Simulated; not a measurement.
# InP: random displacements

Method: DFT PBEsol, scalar-relativistic, plane waves, PAW. Settings: plane waves to 420 eV, k-mesh 12×12×6 (Γ-centred), Gaussian smearing 0.02 eV. No spin polarisation. Energies are free energies at this smearing, counted from the undisturbed cell; pressure is positive in compression.

Zero of the scan (as given, not relaxed at this level; this form isn't the usual structure):

```
In P
1.0
     4.16811    0.00000    0.00000
    -2.08406    3.60969    0.00000
     0.00000    0.00000    6.83999
In P
2 2
Direct
  0.66667 0.33333 0.50020
  0.33333 0.66667 0.00020
  0.66667 0.33333 0.87480
  0.33333 0.66667 0.37480
```

After a displacement of all atoms with no net shift and a strain of the cell, the run gives ΔE = 166.1 meV/atom; stress (xx, yy, zz, yz, xz, xy; compression positive) (-3.30, -5.06, -0.28, -3.04, 3.80, -0.02) GPa; gap on the mesh 0.10 eV.

```
atom Fx (eV/Å) Fy Fz
 In1      1.344  -0.890   1.077
 In2     -0.261   0.103  -1.639
  P3      0.334  -0.169  -0.267
  P4     -1.417   0.956   0.829
```

Task: Which displacements (Å, in the unstrained cell) and strain were applied?

Result:
| atom | ux | uy | uz |
| --- | --- | --- | --- |
| In1 | -0.04 | 0.05 | -0.12 |
| In2 | 0.03 | -0.05 | 0.11 |
| P3 | -0.09 | 0.03 | 0.04 |
| P4 | 0.10 | -0.03 | -0.02 |
Strain (Voigt, engineering shear): (0.0333, 0.0302, 0.0018, 0.1015, -0.1004, -0.0609).

Cost: 1 run of about 0.53 core-minutes, on AMD EPYC 9R45 (Zen 5) (shared hosts).